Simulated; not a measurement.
# ZnCdSe2: the effect of functional

ZnCdSe2:

```
Cd Se Zn
1.0
     4.15045    0.00000    0.00000
     0.00000    4.15045    0.00000
     0.00000    0.00000    5.96197
Cd Se Zn
1 2 1
Cartesian
  0.0000 0.0000 0.0000
  2.0752 0.0000 1.6331
  0.0000 2.0752 4.3289
  2.0752 2.0752 2.9810
```

The cell comes from a database or a generator and needn't be the stable form of this composition.

Alike in all runs:

```yaml
Program: an electronic-structure code
Task: band structure
Potentials_or_basis: built-in PAW
Cutoff: "420 eV (not typed: the program's choice for these potentials)"
k_mesh: 7 × 7 × 5
Occupations: fermi-dirac, width 0.05 eV
Spin: no spin polarisation
```

| functional | gap on the mesh (eV) | pressure (GPa) | largest force (eV/Å) |
| --- | --- | --- | --- |
| LDA | 0.52 | -3.3 | 0.07 |
| PBE | ? | ? | ? |
| PBEsol | 0.66 | -1.3 | 0.05 |

Problem. What does the run with functional PBE give?

Solution. gap on the mesh 0.78 eV; pressure 1.7 GPa; largest force 0.03 eV/Å.

Caveats: the PAW data sets come from PBE, with cores solved anew for the run's functional, which leaves a small shift of forces and pressure (some runs).

Wall time of the runs with 4 atoms in the input: PBE band structure, 23 s; PBEsol band structure, 23 s; LDA band structure, 31 s. They ran on one thread of Intel Xeon at 2.3 GHz. Each time covers all that its run computed. The hosts were shared, and the program was a development build.
